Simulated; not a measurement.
**Pb2CCl2O3, one structure, two calculations**

Cell: a structure deposited in the COD, its atoms then relaxed with PBE in this cell.

```xyz
32
Lattice="8.1600 0.0000 0.0000 0.0000 8.1600 0.0000 0.0000 0.0000 8.8830" Properties=species:S:1:pos:R:3 pbc="T T T"
Pb    1.3594    5.4394    2.3313
Pb    2.7206    1.3594    2.3313
Pb    6.8006    2.7206    2.3313
Pb    5.4394    6.8006    2.3313
Pb    5.4394    6.8006    6.5517
Pb    6.8006    2.7206    6.5517
Pb    2.7206    1.3594    6.5517
Pb    1.3594    5.4394    6.5517
C     2.6258    6.7058    0.0000
C     1.4542    2.6258    0.0000
C     5.5342    1.4542    0.0000
C     6.7058    5.5342    0.0000
Cl    0.0000    0.0000    2.2306
Cl    4.0800    4.0800    6.6524
Cl    0.0000    0.0000    6.6524
Cl    4.0800    4.0800    2.2306
Cl    2.8873    6.9673    4.4415
Cl    1.1927    2.8873    4.4415
Cl    5.2727    1.1927    4.4415
Cl    6.9673    5.2727    4.4415
O     1.7008    5.7808    0.0000
O     2.3792    1.7008    0.0000
O     6.4592    2.3792    0.0000
O     5.7808    6.4592    0.0000
O     3.0381    7.1181    1.1479
O     1.0419    3.0381    1.1479
O     5.1219    1.0419    1.1479
O     7.1181    5.1219    1.1479
O     7.1181    5.1219    7.7351
O     5.1219    1.0419    7.7351
O     1.0419    3.0381    7.7351
O     3.0381    7.1181    7.7351
```

Atoms are numbered from 1 in the order listed; like atoms form one site, named after its first atom.

First run. Computed with an electronic-structure code: DFT, PBE, plane waves and PAW, scalar-relativistic, 420 eV cutoff, Γ-centred 3×3×3 k-points, Fermi–Dirac smearing 0.02 eV.

```
site  atom  V_zz (10²¹ V/m²)     η
  Pb     1             -20.2  0.23
   C     9              2.35  0.12
Cl13    13             -9.66  0.00
Cl17    17             -3.16  0.49
 O21    21              9.88  0.14
 O25    25             11.62  0.89
```

Second run. The same atoms and settings, except that the functional is r2SCAN and the cutoff is 500 eV.

Question: Given the first result, estimate the second.

Answer: 

```tsv
site	atom	V_zz	η	change of V_zz
Pb	1	-20.5	0.21	-0.35
C	9	2.87	0.13	+0.52
Cl13	13	-8.64	0.00	+1.02
Cl17	17	-2.68	0.61	+0.48
O21	21	10.40	0.18	+0.52
O25	25	12.14	0.88	+0.52
```

The largest change of V_zz is on Cl13, from -9.66 to -8.64. In per cent, |V_zz| changes by +2 on Pb, +22 on C, -15 to -11 on Cl, +5 on O (all sites that start above 0.5).

Spin–orbit coupling is left out, which by the program's warning shifts gradients at and beside heavy atoms such as Pb by some per cent, and by up to a factor of two.
For the second run: The largest force is 0.5 eV/Å, so the atoms aren't at the calculated equilibrium and relaxing them would move these values.

Cost: of two timed runs behind this (inputs of 32 atoms), the shorter took 2.3 min of wall time and the longer 3.4 min, on one thread of Arm Neoverse V1. Launch command: `dft run input.yaml --threads 1 --pin off --max-ram 3072MiB --backend cpu --events-out ev --progress --plain --runs-dir out`. The hosts were shared, so the times are rough. The program was a development build.
